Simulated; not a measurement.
Input and command of a calculation (plane waves; scalar-relativistic PAW potentials unless the input names others):

```yaml
crystal:
  lattice:
    - [6.5990422217, 0.0, 0.0]
    - [0.0, 6.0383064307, 0.0]
    - [0.0, 0.0, 5.1831491912]
  atoms:
    - { symbol: Tl, position: [0.2334802514, 0.4961473958, 0.25], spin: 2.0 }
    - { symbol: Tl, position: [0.7665197486, 0.5038526042, 0.75] }
    - { symbol: Tl, position: [0.7665197486, -0.0038526042, 0.25] }
    - { symbol: Tl, position: [0.2334802514, 1.0038526042, 0.75] }
    - { symbol: F, position: [0.8653302409, 0.5891434706, 0.25] }
    - { symbol: F, position: [0.1346697591, 0.4108565294, 0.75] }
    - { symbol: F, position: [0.1346697591, 0.0891434706, 0.25] }
    - { symbol: F, position: [0.8653302409, 0.9108565294, 0.75] }
basis:
  ecutwfc: 420
kpoints:
  mp_grid: { grid: [4, 4, 6] }
hamiltonian:
  xc: pbe
scf:
  occupations: { method: gaussian, width: 0.02 }
  max_iter: 60
output:
  forces: true
  eigenvalues: true
  stress: true
```

```bash
dft run input.yaml --threads 1 --pin off --max-ram 2560MiB --backend cpu --events-out ev --progress --plain --runs-dir out
```

Task: Will this input run?

Result: The program refuses it, because of a moment without spin polarisation (crystal.atoms[0].spin: not typed → 2.0). Without that key it is accepted.

Abridged log:
```
Error: inconsistent input (magnetization.spin_polarized): false but per-atom `spin:`, `per_species`, `initial_magnetization`, `magnetic_field`, or `spin_locking` is set
```